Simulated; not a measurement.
The cell is COD entry 1528370, as deposited and not checked against the literature; nothing was relaxed.

A run of the program printed the following.

```
Sr: projections on atomic orbitals take those of the free atom 1s2 2s2 2p6 3s2 3p6 3d10 4s2 4p6 5s2, of charge +0.00 (hamiltonian.pseudopotentials.projection_atoms)
N: projections on atomic orbitals take those of the free atom 1s2 2s2 2p3, of charge +0.00 (hamiltonian.pseudopotentials.projection_atoms)
Cl: projections on atomic orbitals take those of the free atom 1s2 2s2 2p6 3s2 3p5, of charge +0.00 (hamiltonian.pseudopotentials.projection_atoms)
LAPW: plane waves up to 7.273 Å⁻¹, error target 1.0e-3 eV per atom; small_component_spin mean_spin; N in spheres of 1.244 Å, 5 of its electrons in bands, Dirac shells []; Cl in spheres of 1.371 Å, 15 of its electrons in bands, Dirac shells []; Sr in spheres of 1.371 Å, 28 of its electrons in bands, Dirac shells []
Engine: dft
Pseudopotentials: kind: all_electron
Pseudopotential: Sr, LAPW, valence charge 28, Koelling and Harmon's equation, gaussian nucleus
Pseudopotential: N, LAPW, valence charge 5, Koelling and Harmon's equation, gaussian nucleus
Pseudopotential: Cl, LAPW, valence charge 15, Koelling and Harmon's equation, gaussian nucleus
Functional definition: PBE
  parameter kappa = 0.804
  parameter beta = 0.06672455060314922
  exchange = pbe_x(kappa = kappa, mu = beta*pi^2/3)
  correlation = pbe_c(beta = beta)
Crystal: 4 atoms, lattice volume = 91.221 Å³
Basis set: ecut = 201.52604057282863 eV, 611 PW (Γ), FFT grids on a1−a3, a2−a3, a3, exchange–correlation at level 2
Bands: 46, of which v1, the nominal top of the filled ones, is band 38 counted from 1 (37 counted from 0)
Symmetry: 12 space group operations
Space group: R-3m (ITA 166), of the structure as read, at distance tolerance 4.5e-5 Å
k-points: 65 of 512
Non-local potential: Sr, projectors of the file, none
Non-local potential: N, projectors of the file, none
Non-local potential: Cl, projectors of the file, none
Initial density: superposition of atomic densities (chi_scale 0.1, normalization cell, long waves kept (reshape's long-wave potential 0.53 eV rms))
Initial wavefunctions: plane waves of lowest kinetic energy (no species holds an atomic orbital)
Functional: x = pbe(κ = 0.804, μ = 0.2195149727645171), c = pbe(β = 0.06672455060314922)
iter 1 solved again at ethr=1.47e-2 eV; its pass at ethr=1.00e-1 eV (dr2=1.12e1 eV) is discarded
SCF iter   1: F=—  HF=-187097.012193 eV  |F-HF|=—  |Δ(HF+E_count)|=         —  Δρ=6.71e-2  dr2=1.12e1  ethr=1.47e-2  ⟨swp⟩=2.0  Hψ=18175  notcnv=0
preconditioner: auto → Resta (q_TF=auto, 2.647 Å⁻¹)  ε∞=2.7  [insulator: Δε(μ)=3.965 eV  Ē_g=15.592 eV  σ=0.010 eV  W_gap=1.00  n_scr=28 (ndim 8)  ℏωp=20.6 eV  f_vac=0.003  D(μ)=0.00/eV (n_scr^D=0)  ε∞_Penn≈2.7]
iter 2 solved again at ethr=1.35e-3 eV; its pass at ethr=1.47e-2 eV (dr2=1.02e0 eV) is discarded
SCF iter   2: F=—  HF=-187093.789363 eV  |F-HF|=—  |Δ(HF+E_count)|=    3.22e0  Δρ=2.98e-2  dr2=1.02e0  ethr=1.35e-3  ⟨swp⟩=2.0  Hψ=15044  notcnv=0
SCF iter   3: F=—  HF=-187092.338324 eV  |F-HF|=—  |Δ(HF+E_count)|=    1.45e0  Δρ=2.08e-2  dr2=1.33e0  ethr=1.35e-3  ⟨swp⟩=3.0  Hψ=8808  notcnv=0
SCF iter   4: F=—  HF=-187092.272417 eV  |F-HF|=—  |Δ(HF+E_count)|=         —  Δρ=1.70e-2  dr2=6.26e-1  ethr=1.35e-3  ⟨swp⟩=3.6  Hψ=9156  notcnv=0
the basis was enlarged: its passes take 520.5 KiB over the memory plan, 1 of 1 planned eigensolver slots
SCF iter   5: F=—  HF=-187092.105608 eV  |F-HF|=—  |Δ(HF+E_count)|=   1.67e-1  Δρ=8.26e-3  dr2=1.45e-1  ethr=8.24e-4  ⟨swp⟩=2.0  Hψ=7907  notcnv=0
SCF iter   6: F=—  HF=-187092.060399 eV  |F-HF|=—  |Δ(HF+E_count)|=   4.52e-2  Δρ=9.23e-4  dr2=1.13e-3  ethr=1.91e-4  ⟨swp⟩=3.0  Hψ=9431  notcnv=0
SCF iter   7: F=—  HF=-187092.060107 eV  |F-HF|=—  |Δ(HF+E_count)|=   2.92e-4  Δρ=2.84e-4  dr2=1.39e-4  ethr=1.49e-6  ⟨swp⟩=3.0  Hψ=9220  notcnv=0
SCF iter   8: F=—  HF=-187092.060225 eV  |F-HF|=—  |Δ(HF+E_count)|=   1.18e-4  Δρ=1.46e-4  dr2=5.10e-5  ethr=1.83e-7  ⟨swp⟩=3.0  Hψ=9174  notcnv=0
SCF iter   9: F=—  HF=-187092.060197 eV  |F-HF|=—  |Δ(HF+E_count)|=   2.73e-5  Δρ=3.66e-5  dr2=3.58e-6  ethr=6.71e-8  ⟨swp⟩=2.2  Hψ=8591  notcnv=0
SCF iter  10: F=-187092.060197 eV  HF=-187092.060197 eV  |F-HF|=5.21e-8  |Δ(HF+E_count)|=   4.76e-7  Δρ=7.52e-6  dr2=9.92e-8  ethr=4.72e-9  ⟨swp⟩=2.9  Hψ=8689  notcnv=0
SCF 1 converged in 10 iterations: F = -187092.060197 eV  dr2 = 9.92e-8
NSCF: frozen V_eff on 65 k-points
SCF converged after 10 iterations
Free energy (F): -187092.060197 eV
Harris-Foulkes:  -187092.060197 eV  (|F-HF|=5.21e-8)
Internal energy: -187092.060197 eV  (E = F + TS)
E sigma→0 (E₀):  -187092.060197 eV
Fermi energy:    9.865469 eV
--- Per-component energies (eV) ---
  E_band       = -8046.698396
  E_kinetic    = 192289.200420
  E_xc         = -6684.399353
  E_electrostatic = -372696.861265  (all electrons and nuclei)
  E_smearing   = -0.000000  (= −TS)
  E_closure    = 0.000000  (closes the sum)
  E_atoms      = -187072.950120  (free atoms, spherical and without spin; not in F)
  Σ components = -187092.060197   (vs F -187092.060197, Δ=0.00e0)
  Basis errors (estimates in eV, not in F): energy 4.4e-4 per atom: plane waves 4.1e-4 (2.2e-4 summed), levels above the bands 1.1e-237, relativity 2.6e-8, radial functions 3.5e-5, core shells 9.3e-7; eigenvalues (radial functions only) 1.2e-5; not estimated: angular momenta, meshes, grids; target (lapw.basis_error) 1.0e-3; muffin-tin radii N 1.244 Å, Cl 1.371 Å, Sr 1.371 Å
--- Forces (eV/Å), atoms counted from 1 ---
  atom   1  Sr     0.00000000     0.00000000    -0.07319990
  atom   2  Sr     0.00000000    -0.00000000     0.07319990
  atom   3  N      0.00000000     0.00000000     0.00000000
  atom   4  Cl    -0.00000000     0.00000000     0.00000000
  max |Σ_I F_I| component: 6.31e-30 eV/Å
--- Stress (GPa, compression-positive) ---
        1.128566       0.000000       0.000000
        0.000000       1.128566      -0.000000
        0.000000      -0.000000       1.863951
  P = ⅓ Tr σ = 1.3737 GPa (13.737 kbar)
--- Band table (eV; the first three rows and the last of 65) ---
  k-point 0: bands = ["-317.4503", "-317.4503", "-239.8241", "-239.8241", "-239.8176", "-239.8176", "-239.8176", "-239.8176", "-238.2390", "-177.1561", "-177.1427", "-177.1427", "-111.7667", "-111.7667", "-111.7636", "-111.7636", "-111.7636", "-111.7636", "-111.7581", "-111.7581", "-111.7581", "-111.7581", "-24.9600", "-24.8675", "-8.1602", "-6.8408", "-6.8408", "-6.8292", "-6.7741", "-6.7470", "-6.7470", "-1.4884", "3.8845", "5.0150", "5.0150", "8.0460", "8.7644", "8.7644", "11.0121", "12.5058", "13.2403", "13.2403", "14.0745", "14.4938", "14.4938", "15.0029"]
  k-point 1: bands = ["-317.4503", "-317.4503", "-239.8241", "-239.8241", "-239.8176", "-239.8176", "-239.8176", "-239.8176", "-238.2390", "-177.1561", "-177.1427", "-177.1427", "-111.7667", "-111.7667", "-111.7636", "-111.7636", "-111.7636", "-111.7636", "-111.7581", "-111.7581", "-111.7581", "-111.7581", "-24.9512", "-24.8651", "-8.0880", "-7.0781", "-6.9607", "-6.8676", "-6.7886", "-6.7516", "-6.5299", "-1.4632", "3.9435", "4.7836", "4.9716", "8.1247", "8.5128", "8.7841", "11.5940", "12.6075", "12.9730", "13.5744", "13.9285", "14.3684", "14.5532", "15.2692"]
  k-point 2: bands = ["-317.4503", "-317.4503", "-239.8241", "-239.8241", "-239.8176", "-239.8176", "-239.8176", "-239.8176", "-238.2390", "-177.1561", "-177.1427", "-177.1427", "-111.7667", "-111.7667", "-111.7636", "-111.7636", "-111.7636", "-111.7636", "-111.7581", "-111.7581", "-111.7581", "-111.7581", "-24.9287", "-24.8604", "-7.9055", "-7.3630", "-7.1549", "-6.9254", "-6.8024", "-6.7689", "-6.4415", "-1.4032", "4.0469", "4.2620", "4.8684", "8.2148", "8.4336", "8.8298", "12.0294", "12.5008", "13.4338", "13.7194", "14.1306", "14.3814", "14.8331", "15.6453"]
  k-point 64: bands = ["-317.4503", "-317.4503", "-239.8241", "-239.8241", "-239.8176", "-239.8176", "-239.8176", "-239.8176", "-238.2390", "-177.1561", "-177.1427", "-177.1427", "-111.7667", "-111.7667", "-111.7636", "-111.7636", "-111.7636", "-111.7636", "-111.7581", "-111.7581", "-111.7581", "-111.7581", "-24.9576", "-24.8700", "-7.9333", "-7.5214", "-6.8406", "-6.8406", "-6.7473", "-6.7473", "-6.2763", "-1.5390", "3.9949", "5.0316", "5.0316", "7.5653", "8.6668", "8.6668", "11.9831", "12.8336", "13.4957", "13.7256", "13.7256", "14.2269", "14.7271", "14.7271"]
--- Löwdin populations: 4 sites ---
  site symbol       q [e]
     0     Sr     36.4383
     1     Sr     36.4383
     2      N      8.7442
     3     Cl     17.7035
  spilling = 0.006758 (of n_electrons = 100.000000)
```

The cell and starting positions:

```
CELL_PARAMETERS angstrom
1.94430 1.12254 6.96590
-1.94430 1.12254 6.96590
0.00000 -2.24508 6.96590
ATOMIC_POSITIONS crystal
Sr 0.23080 0.23080 0.23080
Sr 0.76920 0.76920 0.76920
N 0.50000 0.50000 0.50000
Cl 0.00000 0.00000 0.00000
```

Parts of the input that the log doesn't repeat:

```yaml
  band_path:
    path:
      - [0.0, 0.0, 0.0]
      - [0.5, 0.5, 0.5]
      - [0.8160208667, 0.1839791333, 0.5]
      - [0.5, -0.1839791333, 0.1839791333]
      - [0.5, 0.0, 0.0]
      - [0.0, 0.0, 0.0]
      - [0.3419895667, -0.3419895667, 0.0]
      - [0.6580104333, 0.0, 0.3419895667]
      - [0.5, 0.0, 0.5]
    npoints: 8
output:
  forces: true
  stress: true
  eigenvalues: true
  populations: true
  dos: { projected: true, de: 0.2, e_range: [-14, 8] }
```

Problem. Write the input that produced this log.

Solution. 
```yaml
crystal:
  lattice:
    - [1.9442986176, 1.1225413302, 6.9659]
    - [-1.9442986176, 1.1225413302, 6.9659]
    - [0.0, -2.2450826605, 6.9659]
  atoms:
    - { symbol: Sr, position: [0.2308, 0.2308, 0.2308] }
    - { symbol: Sr, position: [0.7692, 0.7692, 0.7692] }
    - { symbol: "N", position: [0.5, 0.5, 0.5] }
    - { symbol: Cl, position: [0.0, 0.0, 0.0] }
kpoints:
  mp_grid: { grid: [8, 8, 8] }
  band_path:
    path:
      - [0.0, 0.0, 0.0]
      - [0.5, 0.5, 0.5]
      - [0.8160208667, 0.1839791333, 0.5]
      - [0.5, -0.1839791333, 0.1839791333]
      - [0.5, 0.0, 0.0]
      - [0.0, 0.0, 0.0]
      - [0.3419895667, -0.3419895667, 0.0]
      - [0.6580104333, 0.0, 0.3419895667]
      - [0.5, 0.0, 0.5]
    npoints: 8
scf:
  occupations: { method: fermi_dirac, width: 0.01 }
hamiltonian:
  xc: pbe
  pseudopotentials: { kind: all_electron, lapw: { basis_error: 0.001 } }
output:
  forces: true
  stress: true
  eigenvalues: true
  populations: true
  dos: { projected: true, de: 0.2, e_range: [-14, 8] }
```
This is the input that was run; digits and keys that the log doesn't show could differ in an equivalent one.

Timing: the run behind this (4 atoms in its input) took 76 s of wall time on one thread (processor not recorded). The program was a development build.
